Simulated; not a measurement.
Input file:

```yaml
crystal:
  lattice:
    - [-3.3553954311, 3.3553954311, 2.7330611819]
    - [3.3553954311, -3.3553954311, 2.7330611819]
    - [3.3553954311, 3.3553954311, -2.7330611819]
  atoms:
    - { symbol: Mn, position: [0.25, 0.25, 0.0], spin: 2.73 }
    - { symbol: Mn, position: [0.75, 0.75, 0.0], spin: 2.73 }
    - { symbol: Sn, position: [0.6650019986, 0.1650019986, 0.8300039972] }
    - { symbol: Sn, position: [0.1650019986, 0.3349980014, 0.5] }
    - { symbol: Sn, position: [0.3349980014, 0.8349980014, 0.1699960028] }
    - { symbol: Sn, position: [0.8349980014, 0.6650019986, 0.5] }
basis:
  ecutwfc: 420
kpoints:
  mp_grid: { grid: [8, 8, 8] }
hamiltonian:
  xc: pbe
scf:
  occupations: { method: gaussian, width: 0.1 }
output:
  forces: true
  stress: true
  eigenvalues: true
  populations: true
magnetization:
  spin_polarized: true
relax:
  adjacent_minimum: "off"
  f_tol: 0.01
  max_steps: 30
  cell: { stress_tol: 0.1, fix: [volume] }
```

Launched with
```bash
dft run input.yaml --threads 1 --pin off --max-ram 2560MiB --backend cpu --events-out ev --progress --plain --runs-dir out
```

Computed with an electronic-structure code, DFT PBE, scalar-relativistic, plane waves, PAW.

Part of what the program printed, abridged:

```
Pseudopotentials: kind: paw
Pseudopotential: Mn, paw, valence charge 15, recommended cutoff 420 eV (normal)
Pseudopotential: Sn, paw, valence charge 14, recommended cutoff 420 eV (normal)
Functional definition: PBE
Crystal: 6 atoms, lattice volume = 123.083 Å³
Basis set: ecut = 420 eV, 2369 PW (Γ), exchange–correlation on 80×80×80 points (8 copies of the dense FFT grid, shifted against one another)
Bands: 55, of which v1, the nominal top of the filled ones, is band 43 counted from 1 (42 counted from 0)
Symmetry: 16 space group operations
Space group: I4/mcm (ITA 140), of the structure as read, at distance tolerance 5.0e-5 Å
Magnetic group: BNS 140.541 (UNI 1201), of the structure as read, at distance tolerance 5.0e-5 Å
k-points: 59 of 512
Initial density: superposition of atomic densities (chi_scale 0.1, normalization cell)
Starting moments: Σ|m| = 5.46 μB on 2 of 6 sites
Initial wavefunctions: pseudopotential atomic-orbital guess
Functional: x = pbe(κ = 0.804, μ = 0.21951497), c = pbe(β = 0.06672455)
SCF iter   1: F=—  HF=-31892.826585 eV  |F-HF|=—  |Δ(HF+E_count)|=         —  Δρ=1.79e-2 (↑1.54e-2 ↓1.79e-2) dr2=2.35e0  dr2_m=1.11e-1  M=4.824 μB ∫|m|=5.792 μB  β_m=0.30  ethr=2.72e-3  ⟨swp⟩=1.1  Hψ=32885  notcnv=0
Mixer restart at iter 1: flushing history
spin=Collinear: Kerker preconditioning applied to the charge; magnetization (m = ρ↑ − ρ↓) channel mixes plain (no charge-response kernel on spin).
SCF iter   2: F=—  HF=-31893.451187 eV  |F-HF|=—  |Δ(HF+E_count)|=   6.25e-1  Δρ=1.56e-2 (↑1.56e-2 ↓1.45e-2) dr2=2.37e0  dr2_m=6.78e-2  M=4.818 μB ∫|m|=5.837 μB  β_m=0.65  ethr=2.72e-3  ⟨swp⟩=2.0  Hψ=7836  notcnv=0
SCF iter   3: F=—  HF=-31894.439642 eV  |F-HF|=—  |Δ(HF+E_count)|=   9.88e-1  Δρ=1.04e-2 (↑1.04e-2 ↓1.03e-2) dr2=1.60e0  dr2_m=1.14e-2  M=4.756 μB ∫|m|=5.871 μB  β_m=0.82  ethr=2.72e-3  ⟨swp⟩=2.5  Hψ=8512  notcnv=0  defer=144
SCF iter   4: F=—  HF=-31894.306978 eV  |F-HF|=—  |Δ(HF+E_count)|=   1.33e-1  Δρ=2.93e-3 (↑2.93e-3 ↓2.09e-3) dr2=9.99e-2  dr2_m=8.03e-4  M=4.666 μB ∫|m|=5.907 μB  β_m=0.81  ethr=1.86e-3  ⟨swp⟩=2.5  Hψ=9560  notcnv=0  defer=518
SCF iter   5: F=—  HF=-31894.308091 eV  |F-HF|=—  |Δ(HF+E_count)|=         —  Δρ=6.86e-3 (↑6.86e-3 ↓5.95e-3) dr2=2.03e-1  dr2_m=4.82e-4  M=4.654 μB ∫|m|=5.913 μB  β_m=0.81  ethr=1.16e-4  ⟨swp⟩=2.1  Hψ=9446  notcnv=0  defer=516
Mixer restart at iter 5: flushing history
SCF iter   6: F=—  HF=-31894.400863 eV  |F-HF|=—  |Δ(HF+E_count)|=   9.28e-2  Δρ=9.61e-3 (↑9.61e-3 ↓2.34e-3) dr2=4.76e-2  dr2_m=3.23e-2  M=4.795 μB ∫|m|=6.098 μB  β_m=0.65  ethr=1.16e-4  ⟨swp⟩=2.4  Hψ=12959  notcnv=0  defer=510
SCF iter   7: F=—  HF=-31894.364880 eV  |F-HF|=—  |Δ(HF+E_count)|=   3.60e-2  Δρ=2.40e-3 (↑8.56e-4 ↓2.40e-3) dr2=2.30e-2  dr2_m=8.53e-4  M=4.732 μB ∫|m|=6.022 μB  β_m=0.82  ethr=5.53e-5  ⟨swp⟩=2.0  Hψ=12941  notcnv=0  defer=505
SCF iter   8: F=—  HF=-31894.363379 eV  |F-HF|=—  |Δ(HF+E_count)|=   1.50e-3  Δρ=1.98e-3 (↑1.98e-3 ↓7.93e-4) dr2=6.90e-3  dr2_m=4.15e-4  M=4.768 μB ∫|m|=6.077 μB  β_m=0.91  ethr=2.67e-5  ⟨swp⟩=2.0  Hψ=8764  notcnv=0  defer=508
SCF iter   9: F=—  HF=-31894.364055 eV  |F-HF|=—  |Δ(HF+E_count)|=   6.76e-4  Δρ=7.38e-4 (↑7.38e-4 ↓2.70e-4) dr2=8.19e-4  dr2_m=6.52e-5  M=4.757 μB ∫|m|=6.062 μB  β_m=0.92  ethr=8.02e-6  ⟨swp⟩=2.0  Hψ=7702  notcnv=0  defer=507
SCF iter  10: F=—  HF=-31894.364249 eV  |F-HF|=—  |Δ(HF+E_count)|=   1.94e-4  Δρ=1.63e-4 (↑1.63e-4 ↓5.40e-5) dr2=3.42e-5  dr2_m=4.08e-6  M=4.752 μB ∫|m|=6.054 μB  β_m=0.88  ethr=9.52e-7  ⟨swp⟩=2.1  Hψ=11291  notcnv=0  defer=513
SCF iter  11: F=—  HF=-31894.364266 eV  |F-HF|=—  |Δ(HF+E_count)|=   1.74e-5  Δρ=3.28e-5 (↑3.28e-5 ↓1.57e-5) dr2=1.86e-6  dr2_m=1.27e-7  M=4.751 μB ∫|m|=6.053 μB  β_m=0.94  ethr=3.98e-8  ⟨swp⟩=2.0  Hψ=11400  notcnv=0  defer=517
SCF iter  12: F=—  HF=-31894.364267 eV  |F-HF|=—  |Δ(HF+E_count)|=   1.24e-6  Δρ=7.61e-6 (↑7.61e-6 ↓3.12e-6) dr2=1.00e-7  dr2_m=1.19e-8  M=4.750 μB ∫|m|=6.052 μB  β_m=0.97  ethr=2.17e-9  ⟨swp⟩=2.0  Hψ=11111  notcnv=0  defer=518
SCF iter  13: F=—  HF=-31894.364267 eV  |F-HF|=—  |Δ(HF+E_count)|=   3.98e-9  Δρ=1.76e-6 (↑1.76e-6 ↓6.90e-7) dr2=9.06e-9  dr2_m=4.14e-10  M=4.750 μB ∫|m|=6.052 μB  β_m=0.98  ethr=1.17e-10  ⟨swp⟩=3.0  Hψ=11850  notcnv=0  defer=518
SCF iter  14: F=-31894.364267 eV  HF=-31894.364267 eV  |F-HF|=6.53e-9  |Δ(HF+E_count)|=  1.46e-11  Δρ=1.10e-6 (↑1.10e-6 ↓9.83e-7) dr2=7.02e-9  dr2_m=9.15e-12  M=4.750 μB ∫|m|=6.052 μB  ethr=1.05e-11  ⟨swp⟩=8.4  Hψ=22958  notcnv=0
SCF 1 converged in 14 iterations: F = -31894.364267 eV  dr2 = 7.02e-9
relax step   1: F+E_penalty+E_count = -31894.36426718 eV  Δ(F+E_penalty+E_count) = +0.000e0 eV  max|allowed force component| = 2.867e-2 eV/Å  Δτ_max = 0.0000 Å  P = -1.868 GPa  Ω = 123.083 Å³  fix = [volume]  reactions: volume -1.868 GPa (14 SCF iters, dr2 threshold 1.00e-7 eV, accepted)
Initial density: handed on by an earlier stage of this run
Starting moments: Σ|m| = 5.46 μB on 2 of 6 sites; this step starts from the density that it was given
Initial wavefunctions: those handed on with the density
SCF iter   1: F=—  HF=-31894.363716 eV  |F-HF|=—  |Δ(HF+E_count)|=         —  Δρ=4.80e-4 (↑4.80e-4 ↓3.85e-4) dr2=3.59e-4  dr2_m=4.00e-5  M=4.759 μB ∫|m|=6.037 μB  β_m=0.65  ethr=4.05e-7  ⟨swp⟩=2.9  Hψ=29421  notcnv=0
spin=Collinear: Kerker preconditioning applied to the charge; magnetization (m = ρ↑ − ρ↓) channel mixes plain (no charge-response kernel on spin).
SCF iter   2: F=—  HF=-31894.363647 eV  |F-HF|=—  |Δ(HF+E_count)|=   6.92e-5  Δρ=1.87e-4 (↑1.87e-4 ↓1.63e-4) dr2=8.52e-5  dr2_m=4.63e-6  M=4.761 μB ∫|m|=6.038 μB  β_m=0.51  ethr=4.05e-7  ⟨swp⟩=2.0  Hψ=10630  notcnv=0
SCF iter   3: F=—  HF=-31894.363696 eV  |F-HF|=—  |Δ(HF+E_count)|=   4.83e-5  Δρ=1.18e-4 (↑9.31e-5 ↓1.18e-4) dr2=3.43e-5  dr2_m=5.19e-6  M=4.759 μB ∫|m|=6.035 μB  β_m=0.65  ethr=9.90e-8  ⟨swp⟩=2.1  Hψ=11288  notcnv=0
SCF iter   4: F=—  HF=-31894.363733 eV  |F-HF|=—  |Δ(HF+E_count)|=   3.71e-5  Δρ=8.23e-5 (↑2.67e-5 ↓8.23e-5) dr2=2.77e-5  dr2_m=1.70e-6  M=4.759 μB ∫|m|=6.033 μB  β_m=0.83  ethr=3.99e-8  ⟨swp⟩=1.8  Hψ=8151  notcnv=0
SCF iter   5: F=—  HF=-31894.363742 eV  |F-HF|=—  |Δ(HF+E_count)|=   9.52e-6  Δρ=5.92e-5 (↑5.92e-5 ↓3.10e-5) dr2=4.13e-6  dr2_m=1.64e-6  M=4.756 μB ∫|m|=6.029 μB  β_m=0.91  ethr=3.22e-8  ⟨swp⟩=2.1  Hψ=11350  notcnv=0
SCF iter   6: F=—  HF=-31894.363738 eV  |F-HF|=—  |Δ(HF+E_count)|=   3.73e-6  Δρ=2.87e-5 (↑2.87e-5 ↓1.64e-5) dr2=1.93e-6  dr2_m=4.59e-8  M=4.756 μB ∫|m|=6.029 μB  β_m=0.96  ethr=4.80e-9  ⟨swp⟩=2.8  Hψ=11769  notcnv=0
SCF iter   7: F=—  HF=-31894.363741 eV  |F-HF|=—  |Δ(HF+E_count)|=   2.47e-6  Δρ=5.45e-6 (↑2.30e-6 ↓5.45e-6) dr2=8.27e-8  dr2_m=3.96e-9  M=4.757 μB ∫|m|=6.030 μB  β_m=0.98  ethr=2.24e-9  ⟨swp⟩=2.1  Hψ=11503  notcnv=0
SCF iter   8: F=—  HF=-31894.363741 eV  |F-HF|=—  |Δ(HF+E_count)|=   2.27e-7  Δρ=1.57e-6 (↑5.16e-7 ↓1.57e-6) dr2=5.06e-9  dr2_m=7.93e-10  M=4.757 μB ∫|m|=6.030 μB  β_m=0.99  ethr=9.62e-11  ⟨swp⟩=2.5  Hψ=11728  notcnv=0
SCF iter   9: F=-31894.363741 eV  HF=-31894.363741 eV  |F-HF|=2.28e-8  |Δ(HF+E_count)|=   1.27e-8  Δρ=1.98e-6 (↑1.77e-6 ↓1.98e-6) dr2=2.43e-8  dr2_m=2.72e-11  M=4.757 μB ∫|m|=6.030 μB  ethr=5.89e-12  ⟨swp⟩=2.1  Hψ=22832  notcnv=0
SCF 2 converged in 9 iterations: F = -31894.363741 eV  dr2 = 2.43e-8
relax step   2: F+E_penalty+E_count = -31894.36374107 eV  Δ(F+E_penalty+E_count) = +5.261e-4 eV  max|allowed force component| = 3.990e-2 eV/Å  Δτ_max = 0.0150 Å  P = -1.758 GPa  Ω = 123.083 Å³  energy of the carried Pulay correction = -6.534e-18 eV  fix = [volume]  (9 SCF iters, dr2 threshold 5.14e-8 eV, rejected (line search))
SCF iter   1: F=—  HF=-31894.364785 eV  |F-HF|=—  |Δ(HF+E_count)|=         —  Δρ=2.79e-4 (↑2.79e-4 ↓2.24e-4) dr2=1.24e-4  dr2_m=1.24e-5  M=4.752 μB ∫|m|=6.039 μB  β_m=0.65  ethr=1.38e-7  ⟨swp⟩=3.0  Hψ=29442  notcnv=0
spin=Collinear: Kerker preconditioning applied to the charge; magnetization (m = ρ↑ − ρ↓) channel mixes plain (no charge-response kernel on spin).
SCF iter   2: F=—  HF=-31894.364759 eV  |F-HF|=—  |Δ(HF+E_count)|=   2.62e-5  Δρ=1.13e-4 (↑1.13e-4 ↓9.41e-5) dr2=2.96e-5  dr2_m=1.71e-6  M=4.750 μB ∫|m|=6.038 μB  β_m=0.51  ethr=1.38e-7  ⟨swp⟩=2.0  Hψ=10631  notcnv=0
SCF iter   3: F=—  HF=-31894.364775 eV  |F-HF|=—  |Δ(HF+E_count)|=   1.62e-5  Δρ=6.90e-5 (↑5.34e-5 ↓6.90e-5) dr2=1.19e-5  dr2_m=1.54e-6  M=4.751 μB ∫|m|=6.040 μB  β_m=0.65  ethr=3.45e-8  ⟨swp⟩=2.1  Hψ=11273  notcnv=0
SCF iter   4: F=—  HF=-31894.364787 eV  |F-HF|=—  |Δ(HF+E_count)|=   1.14e-5  Δρ=4.95e-5 (↑2.47e-5 ↓4.95e-5) dr2=9.91e-6  dr2_m=4.50e-7  M=4.751 μB ∫|m|=6.041 μB  β_m=0.82  ethr=1.38e-8  ⟨swp⟩=1.6  Hψ=7182  notcnv=0
SCF iter   5: F=—  HF=-31894.364793 eV  |F-HF|=—  |Δ(HF+E_count)|=   6.24e-6  Δρ=3.45e-5 (↑3.45e-5 ↓2.01e-5) dr2=1.44e-6  dr2_m=6.17e-7  M=4.753 μB ∫|m|=6.043 μB  β_m=0.85  ethr=1.15e-8  ⟨swp⟩=2.0  Hψ=11363  notcnv=0
SCF iter   6: F=—  HF=-31894.364792 eV  |F-HF|=—  |Δ(HF+E_count)|=   1.27e-6  Δρ=2.05e-5 (↑2.05e-5 ↓7.09e-6) dr2=6.25e-7  dr2_m=5.60e-8  M=4.753 μB ∫|m|=6.043 μB  β_m=0.92  ethr=1.68e-9  ⟨swp⟩=2.0  Hψ=10662  notcnv=0
SCF iter   7: F=—  HF=-31894.364792 eV  |F-HF|=—  |Δ(HF+E_count)|=   3.32e-7  Δρ=3.18e-6 (↑2.24e-6 ↓3.18e-6) dr2=3.62e-8  dr2_m=3.69e-10  M=4.753 μB ∫|m|=6.043 μB  β_m=0.96  ethr=7.27e-10  ⟨swp⟩=2.0  Hψ=11384  notcnv=0
SCF iter   8: F=—  HF=-31894.364792 eV  |F-HF|=—  |Δ(HF+E_count)|=   8.00e-8  Δρ=1.11e-6 (↑3.40e-7 ↓1.11e-6) dr2=3.15e-9  dr2_m=2.52e-10  M=4.753 μB ∫|m|=6.043 μB  β_m=0.98  ethr=4.21e-11  ⟨swp⟩=2.1  Hψ=11599  notcnv=0
SCF iter   9: F=—  HF=-31894.364792 eV  |F-HF|=—  |Δ(HF+E_count)|=   6.54e-9  Δρ=7.86e-8 (↑7.74e-8 ↓7.86e-8) dr2=3.83e-11  dr2_m=4.11e-13  M=4.753 μB ∫|m|=6.043 μB  β_m=0.99  ethr=3.66e-12  ⟨swp⟩=2.6  Hψ=11776  notcnv=0
SCF iter  10: F=—  HF=-31894.364792 eV  |F-HF|=—  |Δ(HF+E_count)|=  1.46e-11  Δρ=3.79e-8 (↑3.11e-8 ↓3.79e-8) dr2=6.91e-12  dr2_m=1.27e-13  M=4.753 μB ∫|m|=6.043 μB  β_m=0.97  ethr=1.00e-12  ⟨swp⟩=1.0  Hψ=6491  notcnv=0
SCF iter  11: F=-31894.364792 eV  HF=-31894.364792 eV  |F-HF|=1.38e-10  |Δ(HF+E_count)|=  4.00e-11  Δρ=1.46e-7 (↑1.46e-7 ↓1.44e-7) dr2=1.39e-10  dr2_m=7.41e-14  M=4.753 μB ∫|m|=6.043 μB  ethr=1.00e-12  ⟨swp⟩=2.4  Hψ=18326  notcnv=0
SCF 3 converged in 11 iterations: F = -31894.364792 eV  dr2 = 1.39e-10
relax step   3: F+E_penalty+E_count = -31894.36479230 eV  Δ(F+E_penalty+E_count) = -5.251e-4 eV  max|allowed force component| = 5.296e-4 eV/Å  Δτ_max = 0.0062 Å  P = -1.825 GPa  Ω = 123.083 Å³  energy of the carried Pulay correction = +2.352e-16 eV  fix = [volume]  reactions: volume -1.825 GPa (11 SCF iters, accepted)
Initial wavefunctions: pseudopotential atomic-orbital guess (no wavefunctions were taken with the density)
SCF iter   1: F=—  HF=-31894.364787 eV  |F-HF|=—  |Δ(HF+E_count)|=         —  Δρ=3.39e-7 (↑3.39e-7 ↓3.20e-7) dr2=2.12e-10  dr2_m=2.47e-11  M=4.753 μB ∫|m|=6.043 μB  β_m=0.65  ethr=3.72e-8  ⟨swp⟩=3.7  Hψ=44917  notcnv=0
spin=Collinear: Kerker preconditioning applied to the charge; magnetization (m = ρ↑ − ρ↓) channel mixes plain (no charge-response kernel on spin).
SCF iter   2: F=—  HF=-31894.364788 eV  |F-HF|=—  |Δ(HF+E_count)|=   8.19e-7  Δρ=1.31e-7 (↑1.31e-7 ↓1.18e-7) dr2=2.26e-11  dr2_m=2.09e-12  M=4.753 μB ∫|m|=6.043 μB  β_m=0.48  ethr=1.00e-12  ⟨swp⟩=3.7  Hψ=15111  notcnv=0
SCF iter   3: F=-31894.364788 eV  HF=-31894.364788 eV  |F-HF|=2.18e-11  |Δ(HF+E_count)|=  2.91e-11  Δρ=9.17e-8 (↑9.17e-8 ↓7.72e-8) dr2=1.86e-11  dr2_m=7.93e-13  M=4.753 μB ∫|m|=6.043 μB  ethr=1.00e-12  ⟨swp⟩=4.2  Hψ=21907  notcnv=0
SCF 4 converged in 3 iterations: F = -31894.364788 eV  dr2 = 1.86e-11
SCF converged after 3 iterations
Magnetization: 4.7527 μB (45.3763 up, 40.6237 down)
Absolute magnetization: 6.0575 μB (∫|ρ↑−ρ↓|, with the PAW one-centre terms)
Spin contamination: 0.4278 ħ² per cell (⟨S²⟩ above its minimum at these occupations)
Per-site moments (μB) at R_I (Å): [(2.61225457, 1.12679653), (2.61225457, 1.12679653), (-0.07828755, 1.17680134), (-0.07828755, 1.17680134), (-0.07828755, 1.17680134), (-0.07828755, 1.17680134)]
Free energy (F): -31894.364788 eV
Harris-Foulkes:  -31894.364788 eV  (|F-HF|=2.18e-11)
Internal energy: -31894.350580 eV  (E = F + TS)
E sigma→0 (E₀):  -31894.357684 eV
Entropy (-TS):   -0.014208 eV (-2.368 meV/atom)
Fermi energy:    13.345682 eV
--- Per-component energies (eV) ---
  E_band       = -699.824468
  E_kinetic    = 1360.346585
  E_local      = -7340.806538  (includes V_loc(G=0)·N_el)
  E_nonlocal   = 362.222324
  E_hartree    = 3814.839638
  E_xc         = -1756.618121
  E_vxc        = -674.485128  (∫ρ·V_xc dr)
  E_paw        = -19156.411603  (= ΣΔE_a)
  E_vpaw       = -2036.780864  (= ΣTr[D̂ρ^β])
  E_aug_tail   = -0.000021  (compensation charges beyond the density's cutoff)
  E_ewald      = -9177.922844
  E_smearing   = -0.014208  (= −TS)
--- Forces (eV/Å), atoms counted from 1 ---
  atom   1  Mn     0.00000000     0.00000000     0.00000000
  atom   2  Mn     0.00000000     0.00000000     0.00000000
  atom   3  Sn    -0.00052884    -0.00052884     0.00000000
  atom   4  Sn     0.00052884    -0.00052884     0.00000000
  atom   5  Sn     0.00052884     0.00052884     0.00000000
  atom   6  Sn    -0.00052884     0.00052884     0.00000000
--- Stress (GPa, compression-positive) ---
       -1.825381       0.000000       0.000000
        0.000000      -1.825381       0.000000
        0.000000       0.000000      -1.825268
  P = ⅓ Tr σ = -1.8253 GPa (-18.253 kbar)
--- Band table (eV; the first three rows and the last of 118) ---
  k-point 0 ↑: bands = ["-66.8874", "-66.8726", "-35.7292", "-35.7292", "-35.7143", "-35.7143", "-35.5631", "-35.4156", "-8.0898", "-8.0753", "-8.0753", "-8.0682", "-8.0636", "-8.0526", "-8.0463", "-8.0463", "-8.0081", "-7.9835", "-7.9695", "-7.9536", "-7.9536", "-7.9439", "-7.9379", "-7.9379", "-7.9344", "-7.8897", "-7.8741", "-7.8741", "2.1132", "6.8572", "8.0412", "8.0412", "9.8916", "9.8916", "10.3295", "10.6439", "10.7869", "10.8215", "11.1859", "11.1859", "11.6989", "11.7369", "11.7772", "12.1581", "12.2967", "12.2967", "13.2514", "13.2615", "13.2615", "13.8003", "16.3853", "17.4017", "17.4017", "17.7764", "18.1471"]
  k-point 1 ↑: bands = ["-66.8874", "-66.8726", "-35.7292", "-35.7291", "-35.7143", "-35.7143", "-35.5631", "-35.4156", "-8.0953", "-8.0927", "-8.0759", "-8.0743", "-8.0639", "-8.0445", "-8.0420", "-8.0351", "-7.9973", "-7.9794", "-7.9691", "-7.9569", "-7.9549", "-7.9516", "-7.9461", "-7.9277", "-7.9258", "-7.8974", "-7.8755", "-7.8709", "2.2216", "6.5747", "7.8260", "8.0727", "9.5351", "9.9243", "10.5913", "10.7126", "10.7511", "10.8701", "10.8929", "11.2637", "11.3814", "11.8077", "12.0429", "12.2833", "12.2882", "12.6364", "13.2029", "13.5771", "13.6733", "14.1239", "16.3522", "16.4869", "16.4916", "18.8920", "19.2749"]
  k-point 2 ↑: bands = ["-66.8874", "-66.8726", "-35.7293", "-35.7291", "-35.7143", "-35.7143", "-35.5631", "-35.4156", "-8.1138", "-8.1110", "-8.0777", "-8.0771", "-8.0526", "-8.0415", "-8.0412", "-8.0128", "-7.9971", "-7.9747", "-7.9651", "-7.9624", "-7.9561", "-7.9490", "-7.9470", "-7.9182", "-7.9156", "-7.9108", "-7.8796", "-7.8701", "2.5445", "5.7667", "7.5372", "8.1549", "9.4958", "10.0022", "10.2247", "10.2749", "10.8707", "10.8864", "11.0234", "11.3459", "11.3690", "11.8227", "12.0266", "12.2563", "12.2917", "13.3889", "13.4804", "14.1735", "14.4810", "14.9582", "15.7109", "15.9978", "16.8526", "19.5109", "19.6146"]
  k-point 58 ↓: bands = ["-64.0714", "-64.0548", "-32.9223", "-32.9223", "-32.9073", "-32.9050", "-32.9050", "-32.7393", "-8.1664", "-8.1380", "-8.1282", "-8.1100", "-8.0481", "-8.0481", "-8.0372", "-8.0372", "-8.0052", "-8.0052", "-8.0017", "-7.9903", "-7.9456", "-7.9453", "-7.9394", "-7.9394", "-7.9354", "-7.9354", "-7.9218", "-7.9185", "4.9596", "4.9596", "5.4113", "6.6999", "7.6190", "8.2316", "11.5027", "11.5027", "12.0762", "12.6833", "13.0200", "13.1798", "14.0895", "14.2642", "14.9087", "14.9087", "15.0291", "15.4401", "15.9764", "15.9764", "16.5707", "16.7578", "16.7578", "18.2033", "18.2033", "19.2999", "19.3140"]
--- Relaxed structure (3 steps of the walk, 2 accepted, 1 SCFs on fresh bases) ---
  F+E_penalty+E_count = -31894.36478808 eV   max|allowed force component| = 5.288e-4 eV/Å   (the final SCF, on the basis selected at the relaxed cell)
  cell:  # Å, volume = 123.0826 Å³
    - [-3.35627555, 3.35627555, 2.73162797]
    - [3.35627555, -3.35627555, 2.73162797]
    - [3.35627555, 3.35627555, -2.73162797]
  atoms:
    - { symbol: Mn, position: [0.25, 0.25, 0.0] }
    - { symbol: Mn, position: [0.75, 0.75, 0.0] }
    - { symbol: Sn, position: [0.66565992, 0.16565992, 0.83131984] }
    - { symbol: Sn, position: [0.16565992, 0.33434007, 0.49999999] }
    - { symbol: Sn, position: [0.33434007, 0.83434007, 0.16868015] }
    - { symbol: Sn, position: [0.83434007, 0.66565992, 0.49999999] }
--- Löwdin populations: 6 sites ---
  site symbol q [e]    m [muB]
     0     Mn     14.5105     2.7585
     1     Mn     14.5105     2.7585
     2     Sn     14.1495    -0.1877
     3     Sn     14.1495    -0.1877
     4     Sn     14.1495    -0.1877
     5     Sn     14.1495    -0.1877
  spilling = 0.004431 (of n_electrons = 86.000000)
```

The relaxation met its thresholds.

The run took 2.8 min on 1 thread of Intel(R) Xeon(R) Platinum 8488C (Sapphire Rapids), on a shared host, peak memory 0.9 GiB.

Only parallel moments were tried here.